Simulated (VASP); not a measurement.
# Core levels, initial state: ENCUT (eV) in 6 materials

VASP 6.6.1, core levels, initial state with LDA. Wanted: core level below the reference within 0.02 eV.

For each material the setting was tightened step by step while the others stayed fixed. A value counts as enough if it and every tighter one keep the quantity within half of the tolerance of the tightest run.

| Material | ENCUT (eV) |
|---|---|
| GaSb (F-43m) | 400 |
| TiAl (slab) | 450 |
| CdTe (slab) | 450 |
| MoP (slab) | 450 |
| MgO (Fm-3m) | 600 |
| C (Fd-3m) | 700 |

Time and hardware: 6 timed runs behind this (LDA relaxation) took 52 s to 2.4 h of wall time each (median 16 min), on 2 to 4 MPI ranks of various AMD EPYC and Intel Xeon processors. Shared hosts.
